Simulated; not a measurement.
# Debugging a calculation of Hf$_{3}$N$_{2}$

Intended: Hf$_{3}$N$_{2}$, PBEsol, plane waves and PAW. The input:

```yaml
crystal:
  lattice:
    - [1.5994260774, 0.9234290764, 7.7548432223]
    - [-1.5994260774, 0.9234290764, 7.7548432223]
    - [0.0, -1.8468581527, 7.7548432223]
  atoms:
    - { symbol: Hf, position: [0.77941866, 0.77941866, 0.77941866] }
    - { symbol: Hf, position: [0.22058134, 0.22058134, 0.22058134] }
    - { symbol: Hf, position: [0.0, 0.0, 0.0] }
    - { symbol: "N", position: [0.61191553, 0.61191553, 0.61191553] }
    - { symbol: "N", position: [0.38808447, 0.38808447, 0.38808447] }
basis:
  ecutwfc: 420
kpoints:
  mp_grid: { grid: [12, 12, 12] }
hamiltonian:
  xc: pbesol
scf:
  occupations: { method: fixed }
output:
  forces: true
  stress: true
  eigenvalues: true
```

Command:

```bash
dft run input.yaml --threads 1 --pin off --max-ram 2560MiB --backend cpu --events-out ev --progress --plain --runs-dir out
```

From the log (HF is the Harris–Foulkes energy, dr2 the density residual in eV):

```text
Pseudopotential: Hf, paw, valence charge 26, recommended cutoff 420 eV (normal)
Pseudopotential: N, paw, valence charge 5, recommended cutoff 420 eV (normal)
Crystal: 5 atoms, lattice volume = 68.721 Å³
Basis set: ecut = 420 eV, 1351 PW (Γ), FFT grids on a1−a3, a2−a3, a3, exchange–correlation on 48×48×108 points (8 copies of the dense FFT grid, shifted against one another)
Bands: 53, of which v1, the nominal top of the filled ones, is band 44 counted from 1 (43 counted from 0)
Symmetry: 12 space group operations
Space group: R-3m (ITA 166), of the structure as read, at distance tolerance 4.1e-5 Å
k-points: 189 of 1728
PAW frozen core: Hf, regenerated for the run's functional, and the local potential with it (the file was generated under x = pbe(κ = 0.804, μ = 0.2195), c = pbe(β = 0.0667))
PAW frozen core: N, regenerated for the run's functional, and the local potential with it (the file was generated under x = pbe(κ = 0.804, μ = 0.2195), c = pbe(β = 0.0667))
Initial density: superposition of atomic densities, corrected by the library's trained network
SCF iter   1: HF=-47558.813019 eV  Δρ=1.01e-2  dr2=1.97e-1
SCF iter   2: HF=-47558.788275 eV  Δρ=3.02e-3  dr2=6.43e-3
SCF iter   3: HF=-47558.787354 eV  Δρ=1.68e-3  dr2=1.43e-3
SCF iter   4: HF=-47558.787278 eV  Δρ=6.81e-4  dr2=3.23e-4
SCF iter   5: HF=-47558.787085 eV  Δρ=1.91e-4  dr2=1.71e-5
SCF iter   6: HF=-47558.787105 eV  Δρ=7.87e-5  dr2=3.96e-6
SCF iter   7: HF=-47558.787103 eV  Δρ=3.08e-5  dr2=3.89e-7
SCF iter   8: F=-47558.787103 eV  HF=-47558.787103 eV  Δρ=9.55e-6  dr2=4.64e-8
WARN: a fill by count may have filled part of one level: at k-index 104 the highest filled band, 22.541758 eV, and the lowest empty band, 22.541758 eV, stand 3.553e-15 eV apart, within the solve's uncertainty, 3.162e-4 eV. If they are one level, whatever splits it, however little, can move the result …
SCF 1 converged in 8 iterations: F = -47558.787103 eV  dr2 = 4.64e-8
SCF converged after 8 iterations
Free energy (F): -47558.787103 eV
E sigma→0 (E₀):  -47558.787103 eV
Fermi energy:    22.541758 eV
--- Forces (eV/Å), atoms counted from 1 ---
  atom   1  Hf    -0.00000000    -0.00000000    -0.31892258
  atom   2  Hf     0.00000000     0.00000000     0.31892258
  atom   3  Hf     0.00000000     0.00000000     0.00000000
  atom   4  N     -0.00000000    -0.00000000    -0.25991994
  atom   5  N     -0.00000000     0.00000000     0.25991994
--- Stress (GPa, compression-positive) ---
       -2.133310       0.000000      -0.000000
        0.000000      -2.133310      -0.000000
       -0.000000      -0.000000      -3.437389
  P = ⅓ Tr σ = -2.5680 GPa (-25.680 kbar)
```

Task: The run converged, but its numbers aren't those of the intended crystal and state. Why?

Result: The fault is fixed occupations on a metal. Bands cross the Fermi level, so no fixed count of filled bands holds at every k-point. The cure is a smearing.

Fix:

```diff
 scf:
-  occupations: { method: fixed }
+  occupations: { method: gaussian, width: 0.1 }
```

Result of the mended run: a pressure of -2.17 GPa, no gap. The faulty run's energy lay 17.1 meV per atom higher. The faulty run also carried warnings: band overlap at count; metallic iterate.

Time of the mended run: 25 s on 1 thread of Oxide Virtual Turin-like Processor (Zen 5), with other jobs on the host, peak memory 0.74 GiB.